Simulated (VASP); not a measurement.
Th:

```
CELL_PARAMETERS angstrom
-2.05500 2.05500 2.05500
2.05500 -2.05500 2.05500
2.05500 2.05500 -2.05500
ATOMIC_POSITIONS crystal
Th 0.00000 0.00000 0.00000
```

This isn't the form of Th at room conditions, which is fcc.

Program: VASP 6.6.1. Alike in all runs: potentials or basis VASP PAW PBE potentials, release 64 (Th); no spin polarisation; cell as given; k mesh 14 × 14 × 14; cutoff (eV) 520; smearing fermi-dirac 0.03 eV. Hardware: 1 thread of Intel(R) Xeon(R) Platinum 8259CL CPU @ 2.50GHz (Skylake/Cascade Lake), on a shared host.

Order these runs on this cell by their wall time, lowest first.
A. task single point; level PBE
B. task electric field gradients; level r2SCAN
C. task single point; level PBEsol

A (38 s), C (100 s), B (250 s).
